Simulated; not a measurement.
**HfSeS under strain**

Theory: DFT PBE, scalar-relativistic, plane waves, PAW. Run with 420 eV cutoff, 9×9×4 k-mesh, Gaussian smearing of 0.02 eV, no spin polarisation.

The relaxed crystal:

```xyz
3
Lattice="3.7109 0.0000 0.0000 -1.8555 3.2137 0.0000 0.0000 0.0000 6.8793" Properties=species:S:1:pos:R:3 pbc="T T T"
Hf    1.8555    1.0712    6.8005
Se    0.0000    0.0000    1.5489
S     0.0000    2.1425    5.4094
```

Deformation: biaxial strain in the a-b plane, with the length and tilt of c and the atoms relaxed, all within the symmetry that the strain leaves. Energies are extrapolated to zero smearing. Gaps are Kohn–Sham gaps over the whole zone.

Spin-orbit coupling is left out, which matters for the bands and energies of heavy elements.

| strain (%) | ΔE (meV/atom) | a (Å) | b (Å) | c (Å) | gap (eV) |
| --- | --- | --- | --- | --- | --- |
| -6.0 | 89.1 | 3.488 | 3.488 | 6.990 | metal |
| -4.0 | 38.7 | 3.562 | 3.562 | 7.042 | 0.18 |
| -2.0 | 9.4 | 3.637 | 3.637 | 7.034 | 0.50 |
| +0.0 | 0.0 | 3.711 | 3.711 | 6.879 | 0.77 |
| +2.0 | 8.1 | 3.785 | 3.785 | 6.942 | 1.03 |
| +4.0 | 31.6 | 3.859 | 3.859 | 6.881 | 1.25 |
| +6.0 | 68.5 | 3.934 | 3.934 | 6.815 | 1.42 |

Problem. What stiffness (1/V) d²E/dε² at zero strain does a cubic fit over all points give?

Solution. A cubic fit gives (1/V) d²E/dε² = 256 GPa at zero strain (twice the biaxial modulus).

Problem. How does the free axis c answer a small strain?

Solution. Between the innermost points its strain is -0.33 times the applied one.

Cost: 13 of the runs behind this (inputs of 3 atoms) took 10 to 50 s of wall time each (median 30 s), on one thread (processor not recorded). For example: PBE single point, 11 s; PBE cell relaxation (6 runs), 30 to 50 s each. Each time covers all that its run computed. The program was a development build.
